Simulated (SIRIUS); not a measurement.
# B2W (P6/mmm) in SIRIUS: reference runs, part 2 of 2

SIRIUS 7.12.0.

### 3 Single point, PBE (atoms moved at random)

Input file sirius.json:

```json
{
  "control": {
    "processing_unit": "cpu",
    "std_evp_solver_name": "lapack",
    "gen_evp_solver_name": "lapack",
    "verbosity": 2,
    "print_forces": true,
    "ortho_rf": true,
    "use_second_variation": true,
    "rmt_max": 3.0,
    "num_bands_to_print": 24,
    "save_wf": true
  },
  "parameters": {
    "electronic_structure_method": "full_potential_lapwlo",
    "xc_functionals": ["XC_GGA_X_PBE", "XC_GGA_C_PBE"],
    "core_relativity": "dirac",
    "valence_relativity": "iora",
    "num_fv_states": 29,
    "smearing": "fermi_dirac",
    "smearing_width": 0.0018374661,
    "pw_cutoff": 22,
    "gk_cutoff": 4.25,
    "lmax_apw": 11,
    "lmax_rho": 8,
    "lmax_pot": 8,
    "num_mag_dims": 0,
    "auto_rmt": 0,
    "ngridk": [10, 10, 9],
    "shiftk": [0, 0, 0],
    "num_dft_iter": 80,
    "energy_tol": 1e-07,
    "density_tol": 1e-05,
    "use_symmetry": true
  },
  "settings": {"tol_ne": 1e-10},
  "iterative_solver": {"type": "exact"},
  "mixer": {"type": "anderson", "beta": 0.5, "max_history": 8},
  "unit_cell": {
    "lattice_vectors": [[5.7069728964, 0.0, 0.0], [-2.8534864482, 4.9423835069, 0.0], [0.0, 0.0, 5.7636646801]],
    "atom_types": ["B", "W"],
    "atom_files": {"B": "B.json", "W": "W.json"},
    "atoms": {
      "B": [[0.658018, 0.329038, 0.505652], [0.339009, 0.684828, 0.494881]],
      "W": [[0.000767, 0.002751, -0.005845]]
    }
  }
}
```

Input file B.json:

```json
{
  "name": "boron",
  "symbol": "B",
  "number": 5,
  "mass": 10.811,
  "rmin": 1e-06,
  "rmt": 1.53,
  "nrmt": 800,
  "rinf": 17.81,
  "core": "",
  "valence": [
    {"basis": [{"enu": 0.42, "dme": 0, "n": 0, "auto": 0}, {"enu": 0.42, "dme": 1, "n": 0, "auto": 0}]},
    {"l": 0, "n": 1, "basis": [{"enu": 0.4659, "dme": 0, "n": 0, "auto": 0}]},
    {"l": 1, "n": 2, "basis": [{"enu": 0.52, "dme": 0, "n": 0, "auto": 0}]},
    {"l": 2, "n": 3, "basis": [{"enu": 0.52, "dme": 0, "n": 0, "auto": 0}]},
    {"l": 3, "n": 4, "basis": [{"enu": 0.52, "dme": 0, "n": 0, "auto": 0}]}
  ],
  "lo": [
    {
      "l": 0,
      "basis": [{"enu": 0.4659, "dme": 0, "n": 0, "auto": 0}, {"enu": 0.4659, "dme": 1, "n": 0, "auto": 0}]
    },
    {
      "l": 0,
      "basis": [{"enu": 0.4659, "dme": 1, "n": 0, "auto": 0}, {"enu": 0.4659, "dme": 2, "n": 0, "auto": 0}]
    },
    {
      "l": 0,
      "basis": [{"enu": -5.9064, "dme": 0, "n": 1, "auto": 1}, {"enu": -5.9064, "dme": 1, "n": 1, "auto": 1}]
    },
    {
      "l": 0,
      "basis": [{"enu": 0.4659, "dme": 0, "n": 0, "auto": 0}, {"enu": 5.5921, "dme": 0, "n": 0, "auto": 0}]
    },
    {"l": 1, "basis": [{"enu": 0.52, "dme": 0, "n": 0, "auto": 0}, {"enu": 0.52, "dme": 1, "n": 0, "auto": 0}]},
    {"l": 1, "basis": [{"enu": 0.52, "dme": 1, "n": 0, "auto": 0}, {"enu": 0.52, "dme": 2, "n": 0, "auto": 0}]},
    {"l": 1, "basis": [{"enu": 0.52, "dme": 0, "n": 0, "auto": 0}, {"enu": 6.4152, "dme": 0, "n": 0, "auto": 0}]},
    {"l": 2, "basis": [{"enu": 0.52, "dme": 0, "n": 0, "auto": 0}, {"enu": 0.52, "dme": 1, "n": 0, "auto": 0}]},
    {"l": 2, "basis": [{"enu": 0.52, "dme": 1, "n": 0, "auto": 0}, {"enu": 0.52, "dme": 2, "n": 0, "auto": 0}]},
    {"l": 2, "basis": [{"enu": 0.52, "dme": 0, "n": 0, "auto": 0}, {"enu": 7.1841, "dme": 0, "n": 0, "auto": 0}]},
    {"l": 3, "basis": [{"enu": 0.52, "dme": 0, "n": 0, "auto": 0}, {"enu": 0.52, "dme": 1, "n": 0, "auto": 0}]}
  ],
  "free_atom": [... radial grid and density of the free atom, the start of the SCF ...]
}
```

Input file W.json:

```json
{
  "name": "tungsten",
  "symbol": "W",
  "number": 74,
  "mass": 183.84,
  "rmin": 1e-06,
  "rmt": 2.32,
  "nrmt": 800,
  "rinf": 14.93,
  "core": "1s2s2p3s3p3d4s4p4d",
  "valence": [
    {"basis": [{"enu": 0.42, "dme": 0, "n": 0, "auto": 0}, {"enu": 0.42, "dme": 1, "n": 0, "auto": 0}]},
    {"l": 0, "n": 1, "basis": [{"enu": 0.52, "dme": 0, "n": 0, "auto": 0}]},
    {"l": 1, "n": 2, "basis": [{"enu": 0.52, "dme": 0, "n": 0, "auto": 0}]},
    {"l": 2, "n": 3, "basis": [{"enu": 0.52, "dme": 0, "n": 0, "auto": 0}]},
    {"l": 3, "n": 4, "basis": [{"enu": 0.52, "dme": 0, "n": 0, "auto": 0}]},
    {"l": 4, "n": 5, "basis": [{"enu": 0.52, "dme": 0, "n": 0, "auto": 0}]}
  ],
  "lo": [
    {"l": 0, "basis": [{"enu": 0.52, "dme": 0, "n": 0, "auto": 0}, {"enu": 0.52, "dme": 1, "n": 0, "auto": 0}]},
    {
      "l": 0,
      "basis": [{"enu": -2.2075, "dme": 0, "n": 5, "auto": 1}, {"enu": -2.2075, "dme": 1, "n": 5, "auto": 1}]
    },
    {
      "l": 0,
      "basis": [{"enu": -2.2075, "dme": 1, "n": 5, "auto": 1}, {"enu": 0.52, "dme": 0, "n": 0, "auto": 0}]
    },
    {"l": 0, "basis": [{"enu": 0.52, "dme": 0, "n": 0, "auto": 0}, {"enu": 3.4927, "dme": 0, "n": 0, "auto": 0}]},
    {"l": 1, "basis": [{"enu": 0.52, "dme": 0, "n": 0, "auto": 0}, {"enu": 0.52, "dme": 1, "n": 0, "auto": 0}]},
    {
      "l": 1,
      "basis": [{"enu": -0.8974, "dme": 0, "n": 5, "auto": 1}, {"enu": -0.8974, "dme": 1, "n": 5, "auto": 1}]
    },
    {
      "l": 1,
      "basis": [{"enu": -0.8974, "dme": 1, "n": 5, "auto": 1}, {"enu": 0.52, "dme": 0, "n": 0, "auto": 0}]
    },
    {"l": 1, "basis": [{"enu": 0.52, "dme": 0, "n": 0, "auto": 0}, {"enu": 3.9385, "dme": 0, "n": 0, "auto": 0}]},
    {"l": 2, "basis": [{"enu": 0.52, "dme": 0, "n": 0, "auto": 0}, {"enu": 0.52, "dme": 1, "n": 0, "auto": 0}]},
    {"l": 2, "basis": [{"enu": 0.52, "dme": 1, "n": 0, "auto": 0}, {"enu": 0.52, "dme": 2, "n": 0, "auto": 0}]},
    {"l": 2, "basis": [{"enu": 0.52, "dme": 0, "n": 0, "auto": 0}, {"enu": 3.4183, "dme": 0, "n": 0, "auto": 0}]},
    {"l": 3, "basis": [{"enu": 0.52, "dme": 0, "n": 0, "auto": 0}, {"enu": 0.52, "dme": 1, "n": 0, "auto": 0}]},
    {
      "l": 3,
      "basis": [{"enu": -0.5462, "dme": 0, "n": 4, "auto": 1}, {"enu": -0.5462, "dme": 1, "n": 4, "auto": 1}]
    },
    {
      "l": 3,
      "basis": [{"enu": -0.5462, "dme": 1, "n": 4, "auto": 1}, {"enu": 0.52, "dme": 0, "n": 0, "auto": 0}]
    },
    {"l": 3, "basis": [{"enu": 0.52, "dme": 0, "n": 0, "auto": 0}, {"enu": 4.8303, "dme": 0, "n": 0, "auto": 0}]},
    {"l": 4, "basis": [{"enu": 0.52, "dme": 0, "n": 0, "auto": 0}, {"enu": 0.52, "dme": 1, "n": 0, "auto": 0}]},
    {"l": 4, "basis": [{"enu": 0.52, "dme": 0, "n": 0, "auto": 0}, {"enu": 4.0872, "dme": 0, "n": 0, "auto": 0}]}
  ],
  "free_atom": [... radial grid and density of the free atom, the start of the SCF ...]
}
```

Input file sirius_start.json:

```json
{
  "control": {
    "processing_unit": "cpu",
    "std_evp_solver_name": "lapack",
    "gen_evp_solver_name": "lapack",
    "verbosity": 1,
    "print_forces": false,
    "ortho_rf": true,
    "use_second_variation": true,
    "rmt_max": 3.0,
    "num_bands_to_print": 24,
    "save_wf": false
  },
  "parameters": {
    "electronic_structure_method": "full_potential_lapwlo",
    "xc_functionals": ["XC_LDA_X", "XC_LDA_C_PW"],
    "core_relativity": "dirac",
    "valence_relativity": "iora",
    "num_fv_states": 29,
    "smearing": "fermi_dirac",
    "smearing_width": 0.0055123983,
    "pw_cutoff": 22,
    "gk_cutoff": 3.4,
    "lmax_apw": 11,
    "lmax_rho": 8,
    "lmax_pot": 8,
    "num_mag_dims": 0,
    "auto_rmt": 0,
    "ngridk": [4, 4, 4],
    "shiftk": [0, 0, 0],
    "num_dft_iter": 30,
    "energy_tol": 0.01,
    "density_tol": 0.05,
    "use_symmetry": true
  },
  "settings": {"tol_ne": 1e-10},
  "iterative_solver": {"type": "exact"},
  "mixer": {"type": "anderson", "beta": 0.5, "max_history": 8},
  "unit_cell": {
    "lattice_vectors": [[5.7069728964, 0.0, 0.0], [-2.8534864482, 4.9423835069, 0.0], [0.0, 0.0, 5.7636646801]],
    "atom_types": ["B", "W"],
    "atom_files": {"B": "B.json", "W": "W.json"},
    "atoms": {
      "B": [[0.658018, 0.329038, 0.505652], [0.339009, 0.684828, 0.494881]],
      "W": [[0.000767, 0.002751, -0.005845]]
    }
  }
}
```

Potentials or basis: all-electron FP-LAPW, apw+lo standard.

On the command line:

```console
> OMP_NUM_THREADS=1 sirius.scf --input=sirius_start.json --output=start.json
> OMP_NUM_THREADS=1 sirius.scf --input=sirius.json --output=output.json --task=1
```

What it wrote:

```text
[info] SIRIUS version : 7.12.0
[info] number of MPI ranks           : 1
[info] MPI grid                      : 1 1
[info] maximum number of OMP threads : 1
[fft] FFT context for density and potential
[fft] =====================================
[fft]   plane wave cutoff                     : 22
[fft]   grid size                             : 45 45 45   total : 91125
[fft]   grid limits                           : -22 22   -22 22   -22 22
[fft]   number of G-vectors within the cutoff : 29249
[fft]   number of G-shells                    : 1495
[fft] FFT context for coarse grid
[fft] =====================================
[fft]   plane wave cutoff                     : 8.5
[fft]   grid size                             : 18 18 18   total : 5832
[fft]   grid limits                           : -8 9   -8 9   -8 9
[fft]   number of G-vectors within the cutoff : 1677
[fft]   number of G-shells                    : 114
[unit cell] lattice vectors
[unit cell]   a1 :       5.7069728964      0.0000000000      0.0000000000
[... 891 lines left out ...]
[find] enuc                           :  -20280.64195314
[find] <rho|V^{XC}>                   :    -436.53061309
[find] <rho|E^{XC}>                   :    -333.78929109
[find] <mag|B^{XC}>                   :       0.00000000
[find] <rho|V^{H}>                    :  -27731.32176441
[find] smearing (-TS)                 :      -0.00039359
[find] SCF correction                 :       0.00003471
[find] Total energy                   :  -16215.83241765 (Ha),  -32431.66483529 (Ry)
[find] Free energy (E-TS)             :  -16215.83281123 (Ha),  -32431.66562247 (Ry)
[find] band gap (eV)                  :       0.00000000
[find] Efermi                         :       0.65105551
[ground_state]
[ground_state] ==== total Forces in Ha/bohr =====
[ground_state] atom:    0, force:       0.0033977      0.0183969     -0.0082063
[ground_state] atom:    1, force:      -0.0014943     -0.0191254      0.0007590
[ground_state] atom:    2, force:      -0.0019023      0.0007284      0.0074491
[ground_state] ==== contribution from density =====
[ground_state] atom:    0, force:       0.0048583      0.0198186     -0.0015390
[ground_state] atom:    1, force:      -0.0004655     -0.0234907     -0.0066457
[ground_state] atom:    2, force:       0.0440718     -0.0283482     -0.0518522
[ground_state] ==== contribution from Hartree potential =====
[ground_state] atom:    0, force:       0.0033861      0.0185344     -0.0081318
[ground_state] atom:    1, force:      -0.0015460     -0.0192107      0.0006053
[ground_state] atom:    2, force:      -0.0489062      0.0315756      0.0653877
[ground_state] ==== contribution from IBS =====
[ground_state] atom:    0, force:      -0.0048466     -0.0199561      0.0014645
[ground_state] atom:    1, force:       0.0005173      0.0235760      0.0067994
[ground_state] atom:    2, force:       0.0029321     -0.0024990     -0.0060864
```

Run time: 10 min. Hardware: 1 thread of Arm Neoverse V2, shared host; peak memory 2 GiB.

Results:

```yaml
Free_energy: -441255.2899 eV
Largest_force: 1.050 eV/Å
Band_gap_on_the_k_mesh: none (metal or under the smearing width)
All_electrons_inside_the_program's_atomic_spheres: W 71.66; B 3.54 (radii B 1.53, W 2.32 bohr)
```

Forces on the atoms (eV/Å):
```
W   -0.098  0.037  0.383
B    0.175  0.946 -0.422
B   -0.077 -0.983  0.039
```

Spin-orbit coupling is left out, which matters for the levels of W.
